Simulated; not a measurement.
# Zn (Im-3m): further runs

One crystal, Zn, is run at these levels: PBEsol; tasks: relaxation of cell and atoms.

Everything below comes from runs of the program. Logs are shortened: lines on timing, memory, paths and dates and some standing lists are left out, and cuts for length are marked.

## Step 1: The structure

The structure is cubic, space group Im-3m (No. 229). Conventional cell: a = 3.138 Å, b = 3.138 Å, c = 3.138 Å, α = 90.00°, β = 90.00°, γ = 90.00°. Around Zn (site symmetry m-3m) lie 8 Zn at 2.72 Å.

This isn't the form of Zn at room conditions, which is hcp.

## Step 2: Relaxation of cell and atoms, PBEsol, target pressure 20 GPa, at which the enthalpy is minimised

input.yaml

```yaml
crystal:
  lattice:
    - [-1.569037, 1.569037, 1.569037]
    - [1.569037, -1.569037, 1.569037]
    - [1.569037, 1.569037, -1.569037]
  atoms:
    - { symbol: Zn, position: [0.0, 0.0, 0.0] }
hamiltonian:
  xc: pbesol
  pseudopotentials: { kind: paw }
kpoints:
  mp_grid: { grid: [12, 12, 12] }
scf:
  occupations: { method: fermi_dirac, width: 0.05 }
output:
  forces: true
  stress: true
  eigenvalues: true
relax:
  f_tol: 0.01
  max_steps: 40
  cell: { stress_tol: 0.05, p_target: 20.0 }
```

Potentials or basis: built-in PAW.

Run with:

```bash
$ dft run input.yaml --threads 2 --pin off --max-ram 5632MiB --backend cpu --events-out ev --progress --plain --runs-dir out
```

What it wrote:

```text
Warning: RAYON_NUM_THREADS=2 ignored (pool sized by the plan → 2); use --threads N
Engine: dft, aarch64-unknown-linux-gnu
Pseudopotentials: kind: paw
Pseudopotential: Zn, paw, valence charge 12, recommended cutoff 420 eV (normal), Zn.paw
Functional definition: PBEsol
  exchange = pbesol_x
  correlation = pbesol_c
Crystal: 1 atoms, lattice volume = 15.451 Å³
Basis set: ecut = 420 eV, 321 PW (Γ), exchange–correlation on 40×40×40 points (8 copies of the dense FFT grid, shifted against one another)
Bands: 10, of which v1, the nominal top of the filled ones, is band 6 counted from 1 (5 counted from 0)
Symmetry: 48 space group operations
Space group: Im-3m (ITA 229), of the structure as read, at distance tolerance 2.5e-5 Å
k-points: 72 of 1728
Non-local potential: Zn, projectors of the file, l = 0: 2, l = 1: 2, l = 2: 3, l = 3: 1
PAW form: soft (Blöchl's): semilocal exchange-correlation on the pseudo side does not see the compensation charge
PAW frozen core: Zn, regenerated for the run's functional, and the local potential with it (the file was generated under x = pbe(κ = 0.804, μ = 0.2195149727645171), c = pbe(β = 0.06672455060314922))
PAW one-centre angular grid: Zn, 590 points (default); XC on 64 Gauss nodes
Initial density: superposition of atomic densities (neutral atoms: chi_scale 0, normalization atom), corrected by the library's trained network
Initial wavefunctions: pseudopotential atomic-orbital guess
Functional: x = pbesol(κ = 0.804, μ = 0.12345679012345678), c = pbesol(β = 0.046)
SCF iter   1: F=—  HF=-3280.786573 eV  |F-HF|=—  |Δ(HF+E_count)|=         —  Δρ=2.10e-3  dr2=3.00e-4  ethr=1.77e-3  ⟨swp⟩=5.1  Hψ=4680  notcnv=0
preconditioner: auto → none  [metal: Δε(μ)=0.096 eV  Ē_g=17.071 eV  σ=0.050 eV  W_gap=0.44  n_scr=0 (ndim 8)  ℏωp=32.7 eV  f_vac=0.000  D(μ)=0.47/eV (n_scr^D=0)]
SCF iter   2: F=—  HF=-3280.786153 eV  |F-HF|=—  |Δ(HF+E_count)|=   4.20e-4  Δρ=3.43e-4  dr2=1.00e-5  ethr=2.50e-6  ⟨swp⟩=2.0  Hψ=1835  notcnv=0  defer=3
SCF iter   3: F=—  HF=-3280.786149 eV  |F-HF|=—  |Δ(HF+E_count)|=   3.79e-6  Δρ=4.20e-4  dr2=1.04e-5  ethr=8.36e-8  ⟨swp⟩=2.0  Hψ=1159  notcnv=0  defer=3
SCF iter   4: F=—  HF=-3280.786168 eV  |F-HF|=—  |Δ(HF+E_count)|=   1.90e-5  Δρ=7.09e-4  dr2=4.46e-5  ethr=8.36e-8  ⟨swp⟩=2.0  Hψ=1158  notcnv=0  defer=3  recentre
SCF iter   5: F=—  HF=-3280.786152 eV  |F-HF|=—  |Δ(HF+E_count)|=   1.59e-5  Δρ=1.57e-4  dr2=1.18e-6  ethr=8.36e-8  ⟨swp⟩=2.0  Hψ=1145  notcnv=0  defer=3
SCF iter   6: F=—  HF=-3280.786154 eV  |F-HF|=—  |Δ(HF+E_count)|=   1.36e-6  Δρ=3.41e-5  dr2=4.80e-8  ethr=8.33e-10  ⟨swp⟩=3.1  Hψ=2930  notcnv=0
SCF iter   7: F=-3280.786154 eV  HF=-3280.786154 eV  |F-HF|=6.25e-9  |Δ(HF+E_count)|=   1.53e-7  Δρ=1.03e-5  dr2=9.71e-9  ethr=4.00e-10  ⟨swp⟩=4.0  Hψ=2269  notcnv=0
SCF 1 converged in 7 iterations: F = -3280.786154 eV  dr2 = 9.71e-9
relax step   1: F+E_penalty+E_count = -3280.78615392 eV  Δ(F+E_penalty+E_count) = +0.000e0 eV  max|allowed force component| = 0.000e0 eV/Å  Δτ_max = 0.0000 Å  P = -5.183 GPa  Ω = 15.451 Å³  (7 SCF iters, dr2 threshold 1.00e-7 eV, accepted)
Crystal: 1 atoms, lattice volume = 13.300 Å³
Basis set: ecut = 420 eV, 249 PW (Γ), exchange–correlation on 40×40×40 points (8 copies of the dense FFT grid, shifted against one another)
Initial density: handed on by an earlier stage of this run
Initial wavefunctions: those handed on with the density
iter 1 solved again at ethr=2.32e-4 eV; its pass at ethr=3.10e-3 eV (dr2=2.78e-2 eV) is discarded
SCF iter   1: F=—  HF=-3280.798090 eV  |F-HF|=—  |Δ(HF+E_count)|=         —  Δρ=1.76e-2  dr2=2.82e-2  ethr=2.32e-4  ⟨swp⟩=1.0  Hψ=7259  notcnv=0
preconditioner: auto → none  [insulator: Δε(μ)=0.303 eV  Ē_g=18.300 eV  σ=0.050 eV  W_gap=0.59  n_scr=0 (ndim 8)  ℏωp=35.3 eV  f_vac=0.000  D(μ)=0.47/eV (n_scr^D=0)  ε∞_Penn≈4.7]
SCF iter   2: F=—  HF=-3280.791781 eV  |F-HF|=—  |Δ(HF+E_count)|=   6.31e-3  Δρ=7.34e-3  dr2=2.86e-3  ethr=2.32e-4  ⟨swp⟩=2.4  Hψ=1493  notcnv=0
SCF iter   3: F=—  HF=-3280.788803 eV  |F-HF|=—  |Δ(HF+E_count)|=   2.98e-3  Δρ=2.04e-3  dr2=5.11e-4  ethr=2.38e-5  ⟨swp⟩=2.1  Hψ=1918  notcnv=0
SCF iter   4: F=—  HF=-3280.788579 eV  |F-HF|=—  |Δ(HF+E_count)|=   2.24e-4  Δρ=2.84e-4  dr2=6.50e-6  ethr=4.26e-6  ⟨swp⟩=2.1  Hψ=1098  notcnv=0
[... 22 lines left out ...]
SCF iter   3: F=—  HF=-3280.699766 eV  |F-HF|=—  |Δ(HF+E_count)|=   4.04e-4  Δρ=9.46e-4  dr2=9.28e-5  ethr=2.55e-6  ⟨swp⟩=2.0  Hψ=1432  notcnv=0
SCF iter   4: F=—  HF=-3280.699725 eV  |F-HF|=—  |Δ(HF+E_count)|=   4.10e-5  Δρ=1.33e-4  dr2=1.19e-6  ethr=7.73e-7  ⟨swp⟩=2.1  Hψ=1129  notcnv=0
SCF iter   5: F=—  HF=-3280.699727 eV  |F-HF|=—  |Δ(HF+E_count)|=   2.25e-6  Δρ=3.15e-5  dr2=1.08e-7  ethr=8.33e-10  ⟨swp⟩=6.7  Hψ=4173  notcnv=0
SCF iter   6: F=-3280.699727 eV  HF=-3280.699727 eV  |F-HF|=5.31e-10  |Δ(HF+E_count)|=   4.93e-8  Δρ=2.47e-6  dr2=6.52e-10  ethr=8.33e-10  ⟨swp⟩=5.3  Hψ=3293  notcnv=0
SCF 4 converged in 6 iterations: F = -3280.699727 eV  dr2 = 6.52e-10
relax step   4: F+E_penalty+E_count = -3280.69972721 eV  Δ(F+E_penalty+E_count) = -8.518e-2 eV  max|allowed force component| = 0.000e0 eV/Å  Δτ_max = 0.0000 Å  P = +19.665 GPa  Ω = 12.189 Å³  energy of the carried Pulay correction = +1.922e-3 eV  (6 SCF iters, dr2 threshold 1.00e-7 eV, accepted)
Crystal: 1 atoms, lattice volume = 12.167 Å³
iter 1 solved again at ethr=5.21e-8 eV; its pass at ethr=3.10e-3 eV (dr2=6.25e-6 eV) is discarded
SCF iter   1: F=—  HF=-3280.696926 eV  |F-HF|=—  |Δ(HF+E_count)|=         —  Δρ=2.80e-4  dr2=6.39e-6  ethr=5.21e-8  ⟨swp⟩=2.3  Hψ=6438  notcnv=0
preconditioner: auto → none  [insulator: Δε(μ)=0.155 eV  Ē_g=19.469 eV  σ=0.050 eV  W_gap=0.65  n_scr=0 (ndim 8)  ℏωp=36.9 eV  f_vac=0.000  D(μ)=0.30/eV (n_scr^D=0)  ε∞_Penn≈4.6]
SCF iter   2: F=—  HF=-3280.696924 eV  |F-HF|=—  |Δ(HF+E_count)|=   1.68e-6  Δρ=1.03e-4  dr2=4.91e-7  ethr=5.21e-8  ⟨swp⟩=2.0  Hψ=1115  notcnv=0
SCF iter   3: F=—  HF=-3280.696923 eV  |F-HF|=—  |Δ(HF+E_count)|=   6.09e-7  Δρ=3.49e-5  dr2=1.28e-7  ethr=8.33e-10  ⟨swp⟩=6.2  Hψ=3995  notcnv=0
SCF iter   4: F=-3280.696923 eV  HF=-3280.696923 eV  |F-HF|=1.19e-9  |Δ(HF+E_count)|=   5.62e-8  Δρ=5.01e-6  dr2=1.70e-9  ethr=8.33e-10  ⟨swp⟩=5.3  Hψ=3283  notcnv=0
SCF 5 converged in 4 iterations: F = -3280.696923 eV  dr2 = 1.70e-9
relax step   5: F+E_penalty+E_count = -3280.69692330 eV  Δ(F+E_penalty+E_count) = +2.804e-3 eV  max|allowed force component| = 0.000e0 eV/Å  Δτ_max = 0.0000 Å  P = +19.994 GPa  Ω = 12.167 Å³  energy of the carried Pulay correction = +1.937e-3 eV  (4 SCF iters, dr2 threshold 1.00e-7 eV, accepted)
Basis set: ecut = 420 eV, 225 PW (Γ), exchange–correlation on 36×36×36 points (8 copies of the dense FFT grid, shifted against one another)
Initial wavefunctions: pseudopotential atomic-orbital guess (no wavefunctions were taken with the density)
iter 1 solved again at ethr=5.29e-8 eV; its pass at ethr=3.10e-3 eV (dr2=6.35e-6 eV) is discarded
SCF iter   1: F=—  HF=-3280.694962 eV  |F-HF|=—  |Δ(HF+E_count)|=         —  Δρ=4.37e-4  dr2=6.60e-6  ethr=5.29e-8  ⟨swp⟩=3.0  Hψ=6751  notcnv=0
preconditioner: auto → none  [insulator: Δε(μ)=0.155 eV  Ē_g=19.474 eV  σ=0.050 eV  W_gap=0.65  n_scr=0 (ndim 8)  ℏωp=36.9 eV  f_vac=0.000  D(μ)=0.30/eV (n_scr^D=0)  ε∞_Penn≈4.6]
SCF iter   2: F=—  HF=-3280.694960 eV  |F-HF|=—  |Δ(HF+E_count)|=   1.30e-6  Δρ=5.59e-4  dr2=1.72e-5  ethr=5.29e-8  ⟨swp⟩=2.0  Hψ=1152  notcnv=0
SCF iter   3: F=—  HF=-3280.694960 eV  |F-HF|=—  |Δ(HF+E_count)|=   7.30e-8  Δρ=1.39e-4  dr2=1.30e-6  ethr=5.29e-8  ⟨swp⟩=2.0  Hψ=1149  notcnv=0
SCF iter   4: F=—  HF=-3280.694958 eV  |F-HF|=—  |Δ(HF+E_count)|=   2.17e-6  Δρ=1.60e-5  dr2=9.37e-9  ethr=1.08e-8  ⟨swp⟩=2.0  Hψ=1147  notcnv=0
SCF iter   5: F=—  HF=-3280.694958 eV  |F-HF|=—  |Δ(HF+E_count)|=   8.57e-9  Δρ=3.03e-7  dr2=8.44e-12  ethr=1.00e-12  ⟨swp⟩=5.1  Hψ=3484  notcnv=0
SCF iter   6: F=-3280.694958 eV  HF=-3280.694958 eV  |F-HF|=9.09e-13  |Δ(HF+E_count)|=  1.86e-11  Δρ=1.29e-8  dr2=5.37e-15  ethr=1.00e-12  ⟨swp⟩=5.0  Hψ=2666  notcnv=0
SCF 6 converged in 6 iterations: F = -3280.694958 eV  dr2 = 5.37e-15
relax step   6: F+E_penalty+E_count = -3280.69495833 eV  Δ(F+E_penalty+E_count) = +1.965e-3 eV  max|allowed force component| = 0.000e0 eV/Å  Δτ_max = 0.0000 Å  P = +19.979 GPa  Ω = 12.167 Å³  stress off target by 2.07e-2 GPa  SCF on the basis re-selected at this cell (its energy is not comparable with the rows above)  (6 SCF iters)
basis re-selected at this cell: Δ(F+E_penalty+E_count) = +1.965e-3 eV, ΔP = -0.015 GPa vs the last step (what re-selecting the basis moved, of the pressure what is left beyond the Pulay correction that the steps carried, after the strain that the cell walked since its last selection, with what the two solves' SCF thresholds leave and, on support functions, any second-order correction that the steps lacked; it is no measure of the basis error at this ecutwfc). The dense FFT grid was sized anew with the basis: this SCF ran on 18×18×18 points, the steps before it on 20×20×20, so part of this shift can come from that change (see relax.cell in the input reference). This SCF's stress stands 2.07e-2 GPa from its target on what of the cell is left free (relax.cell.stress_tol is 5.00e-2 GPa) and its largest allowed force component is 0.00e0 eV/Å (relax.f_tol is 1.00e-2 eV/Å): within both
SCF converged after 6 iterations
Free energy (F): -3280.694958 eV
Harris-Foulkes:  -3280.694958 eV  (|F-HF|=9.09e-13)
Internal energy: -3280.692453 eV  (E = F + TS)
E sigma→0 (E₀):  -3280.693706 eV
Entropy (-TS):   -0.002505 eV (-2.505 meV/atom)
Fermi energy:    15.003456 eV
--- Per-component energies (eV) ---
  E_band       = 84.296683
  E_kinetic    = 133.750715
  E_local      = -1382.742447  (includes V_loc(G=0)·N_el)
  E_nonlocal   = 610.714472
  E_hartree    = 583.158860
  E_xc         = -138.121680
  E_vxc        = -55.659437  (∫ρ·V_xc dr)
  E_paw        = -1786.199935  (= ΣΔE_a)
  E_vpaw       = -388.084022  (= ΣTr[D̂ρ^β])
  E_aug_tail   = -0.000320  (compensation charges beyond the density's cutoff)
  E_ewald      = -1302.049473
  E_core_change = 0.797355  (= ΣΔE_core)
  E_smearing   = -0.002505  (= −TS)
  E_closure    = -0.000000  (closes the sum)
  Σ components = -3280.694958   (vs F -3280.694958, Δ=0.00e0)
--- Forces (eV/Å), atoms counted from 1 ---
  atom   1  Zn    -0.00000000    -0.00000000     0.00000000
  max |Σ_I F_I| component: 1.23e-32 eV/Å
--- Stress (GPa, compression-positive) ---
       19.979258       0.000000      -0.000000
       -0.000000      19.979258      -0.000000
        0.000000       0.000000      19.979258
  P = ⅓ Tr σ = 19.9793 GPa (199.793 kbar)
--- Band table (eV; the first three rows and the last of 72) ---
  k-point 0: bands = ["2.2733", "6.2281", "6.2281", "6.2281", "6.9906", "6.9906", "37.0056", "37.0056", "37.0056", "37.9966"]
  k-point 1: bands = ["2.5316", "6.1953", "6.2323", "6.3050", "6.9599", "6.9928", "33.4533", "35.6501", "35.8778", "35.9613"]
  k-point 2: bands = ["3.2770", "6.1060", "6.2498", "6.5205", "6.9017", "7.0002", "28.6829", "33.3396", "33.3720", "34.5209"]
  k-point 71: bands = ["5.2987", "5.2987", "7.3812", "7.3812", "7.3812", "19.2945", "19.2945", "19.2945", "24.2436", "24.2436"]
--- Relaxed structure (5 steps of the walk, 5 accepted, 1 SCFs on fresh bases) ---
  F+E_penalty+E_count = -3280.69495833 eV   max|allowed force component| = 0.000e0 eV/Å   (the final SCF, on the basis selected at the relaxed cell)
  cell:  # Å, volume = 12.1666 Å³
    - [-1.4488943868165742, 1.4488943868165742, 1.4488943868165742]
    - [1.4488943868165742, -1.4488943868165742, 1.4488943868165742]
    - [1.4488943868165742, 1.4488943868165742, -1.4488943868165742]
  atoms:
    - { symbol: Zn, position: [0.0, 0.0, 0.0] }
```

It took 4 s on 2 threads of Arm Neoverse V1, shared host; peak memory 0.28 GiB.

What came out:

- Free energy: -3280.6950 eV
- Relaxed volume: 12.17 Å³/atom
- Relaxed cell: a = 2.510 Å, b = 2.510 Å, c = 2.510 Å, α = 109.47°, β = 109.47°, γ = 109.47°
- Space group after relaxing (to 0.05 Å): Im-3m (No. 229)
- Energy change on relaxing (the enthalpy is what falls): +91.2 meV/atom
- Ionic steps: 6
- Pressure after relaxing: 20.0 GPa
- Band gap on the k mesh: none (metal or under the smearing width)

Step by step:
| step | energy change (eV) | largest force (eV/Å) | volume (Å³) |
| --- | --- | --- | --- |
| 1 | 0.0000 | 0.0000 | 15.45 |
| 2 | -0.0024 | 0.0000 | 13.30 |
| 3 | 0.1716 | 0.0000 | 11.62 |
| 4 | 0.0864 | 0.0000 | 12.19 |
| 5 | 0.0892 | 0.0000 | 12.17 |
| 6 | 0.0912 | 0.0000 | 12.17 |

Final structure:
```yaml
crystal:
  lattice:
    - [-1.44889, 1.44889, 1.44889]
    - [1.44889, -1.44889, 1.44889]
    - [1.44889, 1.44889, -1.44889]
  atoms:
    - { symbol: Zn, position: [0.00000, 0.00000, 0.00000] }
```

Levels at points of the mesh, in eV from the Fermi level:
| k point | band 2 | band 3 | band 4 | band 5 | band 6 | band 7 | band 8 | band 9 | band 10 |
| --- | --- | --- | --- | --- | --- | --- | --- | --- | --- |
| (0.00, 0.00, 0.00) | -8.78 | -8.78 | -8.78 | -8.01 | -8.01 | 22.00 | 22.00 | 22.00 | 22.99 |
| (0.00, 0.00, -0.50) | -9.26 | -8.05 | -7.95 | -7.50 | -4.00 | -0.74 | 13.04 | 13.86 | 16.96 |
| (-0.50, -0.50, -0.50) | -9.70 | -7.62 | -7.62 | -7.62 | 4.29 | 4.29 | 4.29 | 9.24 | 9.24 |

Caveat: the volume moved by over 15 %; the plane-wave basis is chosen anew once the cell has moved, so the energies of steps on either side of that aren't comparable; the PAW data sets come from PBE, with cores solved anew for the run's functional, which leaves a small shift of forces and pressure.

## Step 3: Relaxation of cell and atoms, PBEsol, target pressure 30 GPa, at which the enthalpy is minimised

Changes to input.yaml since step 2:

```diff
@@ -18,2 +18,6 @@
   eigenvalues: true
+  write_density: true
+  write_potential: true
+  elf: true
+  volumetric_format: npy
 relax:
@@ -21,2 +25,2 @@
   max_steps: 40
-  cell: { stress_tol: 0.05, p_target: 20.0 }
+  cell: { stress_tol: 0.05, p_target: 30.0 }
```

Potentials or basis: built-in PAW.

Run with:

```bash
$ dft run input.yaml --threads 2 --pin off --max-ram 5632MiB --backend cpu --events-out ev --progress --plain --runs-dir out
```

It took 4 s on 2 threads of Arm Neoverse V1, shared host; peak memory 0.28 GiB.

The run converged. Its results:

| Item | Value |
| --- | --- |
| Free energy | -3280.6039 eV |
| Relaxed volume | 11.58 Å³/atom |
| Relaxed cell | a = 2.468 Å, b = 2.468 Å, c = 2.468 Å, α = 109.47°, β = 109.47°, γ = 109.47° |
| Space group after relaxing (to 0.05 Å) | Im-3m (No. 229) |
| Energy change on relaxing (the enthalpy is what falls) | +182.2 meV/atom |
| Ionic steps | 6 |
| Pressure after relaxing | 30.0 GPa |
| Band gap on the k mesh | none (metal or under the smearing width) |

Step by step:
| step | energy change (eV) | largest force (eV/Å) | volume (Å³) |
| --- | --- | --- | --- |
| 1 | 0.0000 | 0.0000 | 15.45 |
| 2 | -0.0024 | 0.0000 | 13.30 |
| 3 | 0.2238 | 0.0000 | 11.36 |
| 4 | 0.1762 | 0.0000 | 11.60 |
| 5 | 0.1800 | 0.0000 | 11.58 |
| 6 | 0.1822 | 0.0000 | 11.58 |

Final structure:
```cif
data_structure
_symmetry_space_group_name_H-M 'P 1'
_symmetry_Int_Tables_number 1
_cell_length_a 2.4683
_cell_length_b 2.4683
_cell_length_c 2.4683
_cell_angle_alpha 109.471
_cell_angle_beta 109.471
_cell_angle_gamma 109.471
_cell_volume 11.58
loop_
_atom_site_label
_atom_site_type_symbol
_atom_site_fract_x
_atom_site_fract_y
_atom_site_fract_z
_atom_site_occupancy
Zn1 Zn 0.00000 0.00000 0.00000 1
```

Levels at points of the mesh, in eV from the Fermi level:
| k point | band 3 | band 4 | band 5 | band 6 | band 7 | band 8 | band 9 | band 10 |
| --- | --- | --- | --- | --- | --- | --- | --- | --- |
| (0.00, 0.00, 0.00) | -9.08 | -9.08 | -8.25 | -8.25 | 22.30 | 22.30 | 22.30 | 23.92 |
| (0.00, 0.00, -0.50) | -8.29 | -8.18 | -7.69 | -4.35 | -0.70 | 13.44 | 14.09 | 17.33 |
| (-0.50, -0.50, -0.50) | -7.82 | -7.82 | -7.82 | 4.29 | 4.29 | 4.29 | 9.37 | 9.37 |

Caveat: the volume moved by over 15 %; the plane-wave basis is chosen anew once the cell has moved, so the energies of steps on either side of that aren't comparable; the PAW data sets come from PBE, with cores solved anew for the run's functional, which leaves a small shift of forces and pressure.
